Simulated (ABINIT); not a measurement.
# TaRu (Pm-3m) in ABINIT: notebook

The runs below take TaRu through band structure, with LDA, PBEsol, BLYP.

All numbers are computed with ABINIT 10.8.3 (patched build); they aren't measurements. Logs are shortened: lines on timing, memory, paths and dates and some standing lists are left out, and cuts for length are marked. The log counts tension as positive stress, the text compression.

### Step 1. The crystal as given

Symmetry: Pm-3m, No. 221, cubic system. The conventional cell has a = 3.187 Å, b = 3.187 Å, c = 3.187 Å, α = 90.00°, β = 90.00°, γ = 90.00°. Ta (site symmetry m-3m) has 8 Ru at 2.76 Å as nearest neighbours. Around Ru (site symmetry m-3m) lie 8 Ta at 2.76 Å.

### Step 2. Band structure, LDA

Input file run.abi:

```
# Datasets: ground state, then fixed potential
ndtset 2

# Pseudopotentials
pp_dirpath "./"
pseudos "Ta.GGA_PBE-JTH.xml, Ru.GGA_PBE-JTH.xml"

# Structure
acell 3*1.0 Angstrom
rprim
     3.1870000000     0.0000000000     0.0000000000
     0.0000000000     3.1870000000     0.0000000000
     0.0000000000     0.0000000000     3.1870000000
ntypat 2
znucl 73 44
natom 2
typat 1 2
xred
     0.5000000000     0.5000000000     0.5000000000
     0.0000000000     0.0000000000     0.0000000000

# Plane-wave basis
ecut 23.0
pawecutdg 45.0

# Exchange and correlation
ixc 7

# Bands and occupations
occopt 3
tsmear 0.05 eV

# SCF cycle
nstep 100

# Output
iomode 3
prtwf 0
prteig 0
prtebands 0
enunit 1
prtden1 1

# Dataset 1
kptopt1 1
ngkpt1 8 8 8
nshiftk1 1
shiftk1 0.0 0.0 0.0
nband1 19
tolvrs1 1.0e-9

# Dataset 2: bands along G-X-M-G-R-X
iscf2 -2
getden2 1
nband2 25
nbdbuf2 4
tolwfr2 1.0e-11
kptopt2 -5
ndivsm2 6
prteig2 1
kptbounds2
     0.0000000000     0.0000000000     0.0000000000
     0.0000000000     0.5000000000     0.0000000000
     0.5000000000     0.5000000000     0.0000000000
     0.0000000000     0.0000000000     0.0000000000
     0.5000000000     0.5000000000     0.5000000000
     0.0000000000     0.5000000000     0.0000000000
```

Potentials or basis: JTH PAW PBE v2.0.

Started as:

```
abinit run.abi > log 2>&1
```

run.abo:

```text
.Version 10.8.3 of ABINIT
 DATASET    1 : space group Pm -3 m (#221); Bravais cP (primitive cubic)
================================================================================
 Values of the parameters that define the memory need for DATASET  1.
     intxc =       0    ionmov =       0      iscf =      17    lmnmax =      18
     lnmax =       6     mgfft =      30  mpssoang =       3    mqgrid =    3001
     natom =       2  nloc_mem =       2    nspden =       1   nspinor =       1
    nsppol =       1      nsym =      48    n1xccc =       1    ntypat =       2
    occopt =       3   xclevel =       1
       mpw =        1166          nfft =       27000          nkpt =          35
 PAW method is used; the additional fine FFT grid is defined by:
   mgfftf=        40    nfftf =     64000
================================================================================
================================================================================

 DATASET    2 : space group Pm -3 m (#221); Bravais cP (primitive cubic)
================================================================================
 Values of the parameters that define the memory need for DATASET  2.
     intxc =       0    ionmov =       0      iscf =      -2    lmnmax =      18
     lnmax =       6     mgfft =      30  mpssoang =       3    mqgrid =    3001
     natom =       2  nloc_mem =       2    nspden =       1   nspinor =       1
    nsppol =       1      nsym =      48    n1xccc =       1    ntypat =       2
    occopt =       3   xclevel =       1
       mpw =        1180          nfft =       27000          nkpt =          39
 PAW method is used; the additional fine FFT grid is defined by:
   mgfftf=        40    nfftf =     64000
================================================================================
================================================================================

--------------------------------------------------------------------------------
------------- Echo of variables that govern the present computation ------------
--------------------------------------------------------------------------------
 -outvars: echo values of preprocessed input variables --------
            acell      1.8897261259E+00  1.8897261259E+00  1.8897261259E+00 Bohr
              amu      1.80947900E+02  1.01070000E+02
             ecut      2.30000000E+01 Hartree
           enunit           1
           getden1          0
           getden2          1
             iscf1         17
             iscf2         -2
              ixc           7
           jdtset        1    2
           kptopt1          1
           kptopt2         -5
         kptrlatt        8    0    0      0    8    0      0    0    8
          kptrlen1     4.81804573E+01
          kptrlen2     3.00000000E+01
            natom           2
            nband1         19
            nband2         25
           nbdbuf1          0
           nbdbuf2          4
           ndtset           2
           ndivsm1          0
           ndivsm2          6
            ngfft          30      30      30
          ngfftdg          40      40      40
             nkpt1         35
             nkpt2         39
            nstep         100
             nsym          48
           ntypat           2
           occopt           3
        pawecutdg      4.50000000E+01 Hartree
        prtebands           0
           prteig1          0
           prteig2          1
            prtwf           0
            rprim      3.1870000000E+00  0.0000000000E+00  0.0000000000E+00
                       0.0000000000E+00  3.1870000000E+00  0.0000000000E+00
                       0.0000000000E+00  0.0000000000E+00  3.1870000000E+00
           shiftk1     0.00000000E+00  0.00000000E+00  0.00000000E+00
           shiftk2     5.00000000E-01  5.00000000E-01  5.00000000E-01
          spgroup         221
           tolvrs1     1.00000000E-09
           tolvrs2     0.00000000E+00
           tolwfr1     0.00000000E+00
           tolwfr2     1.00000000E-11
           tsmear      1.83746611E-03 Hartree
            typat      1  2
           useylm           1
           xangst      1.5935000000E+00  1.5935000000E+00  1.5935000000E+00
                       0.0000000000E+00  0.0000000000E+00  0.0000000000E+00
            xcart      3.0112785816E+00  3.0112785816E+00  3.0112785816E+00
                       0.0000000000E+00  0.0000000000E+00  0.0000000000E+00
             xred      5.0000000000E-01  5.0000000000E-01  5.0000000000E-01
                       0.0000000000E+00  0.0000000000E+00  0.0000000000E+00
            znucl       73.00000   44.00000

================================================================================

 chkinp: Checking input parameters for consistency, jdtset=   1.

 chkinp: Checking input parameters for consistency, jdtset=   2.
[... 219 lines left out ...]
...

 mkfilename : getden/=0, take file _DEN from output of DATASET   1.

 Exchange-correlation functional for the present dataset will be:
  LDA: Perdew-Wang 92 LSD fit to Ceperley-Alder data - ixc=7
  J.P.Perdew and Y.Wang, PRB 45, 13244 (1992)

 Real(R)+Recip(G) space primitive vectors, cartesian coordinates (Bohr,Bohr^-1):
 R(1)=  6.0225572  0.0000000  0.0000000  G(1)=  0.1660424  0.0000000  0.0000000
 R(2)=  0.0000000  6.0225572  0.0000000  G(2)=  0.0000000  0.1660424  0.0000000
 R(3)=  0.0000000  0.0000000  6.0225572  G(3)=  0.0000000  0.0000000  0.1660424
 Unit cell volume ucvol=  2.1844534E+02 bohr^3
 Angles (23,13,12)=  9.00000000E+01  9.00000000E+01  9.00000000E+01 degrees

 Coarse grid specifications (used for wave-functions):

 getcut: wavevector=  0.0000  0.0000  0.0000  ngfft=  30  30  30
         ecut(hartree)=     23.000   => boxcut(ratio)=   2.30734

 getcut : COMMENT -
  Note that boxcut > 2.2 ; recall that boxcut=Gcut(box)/Gcut(sphere) = 2
  is sufficient for exact treatment of convolution.
  Such a large boxcut is a waste : you could raise ecut
  e.g. ecut=   30.611908 Hartrees makes boxcut=2

 Fine grid specifications (used for densities):

 getcut: wavevector=  0.0000  0.0000  0.0000  ngfft=  40  40  40
         ecut(hartree)=     45.000   => boxcut(ratio)=   2.19942
--------------------------------------------------------------------------------

================================================================================
 Non-SCF case, kpt    1 (  0.00000  0.00000  0.00000), residuals and eigenvalues=
  8.07E-12  6.05E-12  3.94E-12  3.10E-12  4.01E-12  9.19E-12  6.60E-12  6.22E-12
  9.59E-13  3.20E-12  7.68E-12  8.31E-12  8.24E-12  3.76E-12  3.66E-12  2.71E-12
  8.56E-12  4.43E-12  5.61E-12  5.59E-12  5.37E-12  8.45E-12  2.17E-09  4.36E-07
  1.04E-03
 -2.4198E+00 -2.2629E+00 -1.3184E+00 -1.3184E+00 -1.3184E+00 -1.0242E+00
 -1.0242E+00 -1.0242E+00 -5.9471E-02  4.9945E-02  4.9945E-02  1.7741E-01
  1.7741E-01  1.7741E-01  2.9811E-01  2.9811E-01  4.0784E-01  4.0784E-01
  4.0784E-01  5.5718E-01  5.5718E-01  5.5718E-01  8.2696E-01  8.2696E-01
  8.2767E-01
 Non-SCF case, kpt    2 (  0.00000  0.08333  0.00000), residuals and eigenvalues=
[... 365 lines left out ...]
 -1.0246E+00 -1.0245E+00  7.2733E-02  9.2469E-02  1.2367E-01  1.5741E-01
  1.7728E-01  1.9518E-01  2.0337E-01  2.6361E-01  2.7356E-01  3.0454E-01
  3.5130E-01  4.1994E-01  7.6897E-01  7.8029E-01  8.2078E-01  8.6903E-01
  9.1045E-01
 Non-SCF case, kpt   39 (  0.00000  0.50000  0.00000), residuals and eigenvalues=
  5.35E-12  5.16E-12  3.74E-12  8.11E-12  4.62E-12  7.71E-12  5.68E-12  3.15E-12
  2.40E-12  5.05E-12  8.83E-12  3.77E-12  2.93E-12  4.74E-12  8.31E-12  3.72E-12
  4.37E-12  3.47E-12  3.49E-12  6.99E-12  9.40E-12  4.45E-12  3.85E-09  2.07E-08
  1.49E-07
 -2.4195E+00 -2.2626E+00 -1.3217E+00 -1.3178E+00 -1.3178E+00 -1.0359E+00
 -1.0243E+00 -1.0243E+00  7.2620E-02  9.2019E-02  1.2397E-01  1.7717E-01
  1.7820E-01  1.7820E-01  2.1370E-01  2.6107E-01  2.6107E-01  2.9112E-01
  3.4394E-01  4.1850E-01  7.8867E-01  8.0697E-01  8.3467E-01  8.7303E-01
  8.7303E-01

--- !ResultsGS
iteration_state: {dtset: 2, }
comment   : Summary of ground state results
lattice_vectors:
- [  6.0225572,   0.0000000,   0.0000000, ]
- [  0.0000000,   6.0225572,   0.0000000, ]
- [  0.0000000,   0.0000000,   6.0225572, ]
lattice_lengths: [   6.02256,    6.02256,    6.02256, ]
lattice_angles: [ 90.000,  90.000,  90.000, ] # degrees, (23, 13, 12)
lattice_volume:   2.1844534E+02
convergence: {deltae:  0.000E+00, res2:  0.000E+00, residm:  9.971E-12, diffor:  0.000E+00, }
etotal    :  -1.55148621E+02
entropy   :   0.00000000E+00
fermie    :   2.62501582E-01
cartesian_stress_tensor: null
pressure_GPa: null
xred      :
- [  5.0000E-01,   5.0000E-01,   5.0000E-01, Ta]
- [  0.0000E+00,   0.0000E+00,   0.0000E+00, Ru]
cartesian_forces: null
force_length_stats: {min: null, max: null, mean: null, }
...

 Integrated electronic density in atomic spheres:
 ------------------------------------------------
 Atom  Sphere_radius  Integrated_density
    1        2.41973         10.53679550
    2        2.21047         13.72387184

================================================================================

 ----iterations are completed or convergence reached----

 Mean square residual over all n,k,spin=   55.403E-13; max=  99.709E-13
 reduced coordinates (array xred) for    2 atoms
       0.500000000000      0.500000000000      0.500000000000
       0.000000000000      0.000000000000      0.000000000000

 cartesian coordinates (angstrom) at end:
    1      1.59350000000000     1.59350000000000     1.59350000000000
    2      0.00000000000000     0.00000000000000     0.00000000000000
 length scales=  1.889726125908  1.889726125908  1.889726125908 bohr
              =  1.000000000000  1.000000000000  1.000000000000 angstroms
 Eigenvalues (   eV  ) for nkpt=  39  k points:
 kpt#   1, nband= 25, wtk=  1.00000, kpt=  0.0000  0.0000  0.0000 (reduced coord)
 -65.84595  -61.57757  -35.87649  -35.87649  -35.87649  -27.87112  -27.87112  -27.87112
  -1.61829    1.35908    1.35908    4.82766    4.82766    4.82766    8.11205    8.11205
  11.09788   11.09788   11.09788   15.16174   15.16174   15.16174   22.50277   22.50278
  22.52202
 kpt#   2, nband= 25, wtk=  1.00000, kpt=  0.0000  0.0833  0.0000 (reduced coord)
 -65.84537  -61.57700  -35.88251  -35.87528  -35.87528  -27.89288  -27.87112  -27.87112
  -1.46474    1.43519    1.47525    4.81478    4.81478    4.87826    7.93922    8.17345
  10.60349   10.60349   10.99328   14.64500   15.81638   15.81638   22.51515   22.76200
  22.81820
 kpt#   3, nband= 25, wtk=  1.00000, kpt=  0.0000  0.1667  0.0000 (reduced coord)
 -65.84378  -61.57544  -35.89893  -35.87199  -35.87199  -27.95203  -27.87118  -27.87118
  -1.01951    1.66089    1.79503    4.78695    4.78695    5.02423    7.45877    8.33173
   9.62895    9.62895   10.70288   13.48602   17.26702   17.26702   22.55097   23.51136
  23.62476
 kpt#   4, nband= 25, wtk=  1.00000, kpt=  0.0000  0.2500  0.0000 (reduced coord)
 -65.84160  -61.57336  -35.92133  -35.86751  -35.86751  -28.03201  -27.87133  -27.87133
[... 164 lines left out ...]
 -65.83533  -61.56555  -35.96867  -35.87691  -35.87201  -28.16758  -27.91032  -27.89768
   1.99392    2.54202    3.35915    3.88262    4.67819    4.80326    6.36262    7.33927
   7.50259    9.45707    9.99907   11.61569   19.52252   20.60662   21.55325   23.16184
  24.83442
 kpt#  38, nband= 25, wtk=  1.00000, kpt=  0.0625  0.5000  0.0625 (reduced coord)
 -65.83675  -61.56824  -35.96672  -35.86349  -35.86204  -28.18295  -27.88175  -27.87807
   1.97917    2.51622    3.36524    4.28331    4.82395    5.31109    5.53386    7.17306
   7.44400    8.28702    9.55943   11.42716   20.92481   21.23280   22.33446   23.64763
  24.77451
 kpt#  39, nband= 25, wtk=  1.00000, kpt=  0.0000  0.5000  0.0000 (reduced coord)
 -65.83725  -61.56920  -35.96581  -35.85857  -35.85857  -28.18895  -27.87176  -27.87176
   1.97608    2.50396    3.37343    4.82094    4.84915    4.84915    5.81506    7.10407
   7.10407    7.92191    9.35918   11.38808   21.46087   21.95888   22.71264   23.75637
  23.75637

== END DATASET(S) ==============================================================
================================================================================

 -outvars: echo values of variables after computation  --------
            acell      1.8897261259E+00  1.8897261259E+00  1.8897261259E+00 Bohr
           etotal1    -1.5514862082E+02
            fcart1    -0.0000000000E+00 -0.0000000000E+00 -0.0000000000E+00
                      -0.0000000000E+00 -0.0000000000E+00 -0.0000000000E+00
            rprim      3.1870000000E+00  0.0000000000E+00  0.0000000000E+00
                       0.0000000000E+00  3.1870000000E+00  0.0000000000E+00
                       0.0000000000E+00  0.0000000000E+00  3.1870000000E+00
           strten1     5.2651831871E-04  5.2651831871E-04  5.2651831871E-04
                       0.0000000000E+00  0.0000000000E+00  0.0000000000E+00
           xangst      1.5935000000E+00  1.5935000000E+00  1.5935000000E+00
                       0.0000000000E+00  0.0000000000E+00  0.0000000000E+00
             xred      5.0000000000E-01  5.0000000000E-01  5.0000000000E-01
                       0.0000000000E+00  0.0000000000E+00  0.0000000000E+00
 Calculation completed.
```

Wall time 56 s (1 thread of Arm Neoverse V1, shared host); peak memory 0.11 GiB.

Results:

```yaml
Free_energy: -4221.8090 eV
Pressure: -15.5 GPa
Band_gap_on_the_k_mesh: none (metal or under the smearing width)
Valence_electrons_inside_the_program's_atomic_spheres: Ta 10.54; Ru 13.72
```

Levels at the corners of the path, in eV from the Fermi level:
```tsv
point	band 10	band 11	band 12	band 13	band 14	band 15	band 16	band 17	band 18	band 19
Γ	-5.78	-5.78	-2.32	-2.32	-2.32	0.97	0.97	3.95	3.95	3.95
X	-4.64	-3.77	-2.32	-2.29	-2.29	-1.33	-0.04	-0.04	0.78	2.22
M	-5.85	-3.99	-3.99	-0.35	0.07	0.61	0.61	1.57	3.96	4.23
Γ	-5.78	-5.78	-2.32	-2.32	-2.32	0.97	0.97	3.95	3.95	3.95
R	-3.66	-3.66	-2.89	-2.89	-2.89	-0.27	-0.27	4.13	4.13	6.85
X	-4.64	-3.77	-2.32	-2.29	-2.29	-1.33	-0.04	-0.04	0.78	2.22
```

Caveat: the PAW data sets were made with another functional, which shifts forces and pressure a little; spin-orbit coupling is left out, which moves the levels of the heavy elements.

### Step 3. Band structure, PBEsol

Changes to run.abi since step 2:

```diff
@@ -24,5 +24,6 @@
 pawecutdg 45.0
+pawxcdev 0
 
 # Exchange and correlation
-ixc 7
+ixc -116133
```

Potentials or basis: JTH PAW PBE v2.0.

Started as:

```
abinit run.abi > log 2>&1
```

Run time: 69 s. Hardware: 1 thread of Arm Neoverse V1, shared host; peak memory 0.12 GiB.

Results (log left out):

| Item | Value |
| --- | --- |
| Free energy | -4210.4971 eV |
| Pressure | -10.7 GPa |
| Band gap on the k mesh | none (metal or under the smearing width) |
| Valence electrons inside the program's atomic spheres | Ta 10.51; Ru 13.72 |

Levels at the corners of the path, in eV from the Fermi level:
```
point  band 12  band 13  band 14  band 15  band 16  band 17
    Γ    -2.33    -2.33    -2.33     0.98     0.98     3.98
    X    -2.33    -2.33    -2.33    -1.35    -0.03    -0.03
    M    -4.01    -0.35     0.08     0.52     0.52     1.59
    Γ    -2.33    -2.33    -2.33     0.98     0.98     3.98
    R    -2.91    -2.91    -2.91    -0.28    -0.28     4.19
    X    -2.33    -2.33    -2.33    -1.35    -0.03    -0.03
```

Caveat: the PAW data sets were made with another functional, which shifts forces and pressure a little; spin-orbit coupling is left out, which moves the levels of the heavy elements.

### Step 4. Band structure, BLYP

Changes to run.abi since step 3:

```diff
@@ -27,3 +27,3 @@
 # Exchange and correlation
-ixc -116133
+ixc -106131
```

Started as:

```
abinit run.abi > log 2>&1
```

Wall time 63 s (1 thread of Arm Neoverse V1, shared host); peak memory 0.12 GiB.

Results (log left out):

| Property | Result |
| --- | --- |
| Free energy | -4205.3399 eV |
| Pressure | 6.3 GPa |
| Band gap on the k mesh | none (metal or under the smearing width) |
| Valence electrons inside the program's atomic spheres | Ta 10.55; Ru 13.78 |

Levels at the corners of the path, in eV from the Fermi level:
| point | band 11 | band 12 | band 13 | band 14 | band 15 | band 16 | band 17 | band 18 |
| --- | --- | --- | --- | --- | --- | --- | --- | --- |
| Γ | -5.72 | -2.36 | -2.36 | -2.36 | 0.95 | 0.95 | 3.86 | 3.86 |
| X | -3.72 | -2.33 | -2.33 | -2.30 | -1.39 | -0.06 | -0.06 | 0.81 |
| M | -4.01 | -4.01 | -0.35 | 0.06 | 0.78 | 0.78 | 1.51 | 3.86 |
| Γ | -5.72 | -2.36 | -2.36 | -2.36 | 0.95 | 0.95 | 3.86 | 3.86 |
| R | -3.66 | -2.83 | -2.83 | -2.83 | -0.28 | -0.28 | 4.03 | 4.03 |
| X | -3.72 | -2.33 | -2.33 | -2.30 | -1.39 | -0.06 | -0.06 | 0.81 |

Caveat: the PAW data sets were made with another functional, which shifts forces and pressure a little; spin-orbit coupling is left out, which moves the levels of the heavy elements.

### Step 5. Overview

| level | gap on the mesh (eV) | pressure (GPa) |
| --- | --- | --- |
| LDA | none | -15.5 |
| PBEsol | none | -10.7 |
| BLYP | none | 6.3 |

Alike in all rows: task band structure; potentials or basis JTH PAW PBE v2.0; no spin polarisation; cell as given; k mesh 8 × 8 × 8; cutoff (eV) 626; smearing fermi-dirac 0.05 eV.

Every run on the cell as given and a fine mesh finds a metal. The pressure there spans -15.5 GPa (LDA) to 6.3 GPa (BLYP); a positive pressure means that this level wants a larger cell, a negative one a smaller.

Caveats: the PAW data sets were made with another functional, which shifts forces and pressure a little; spin-orbit coupling is left out, which moves the levels of the heavy elements.

Total energies depend on the potentials used, so only differences within one code and one set of settings carry meaning.
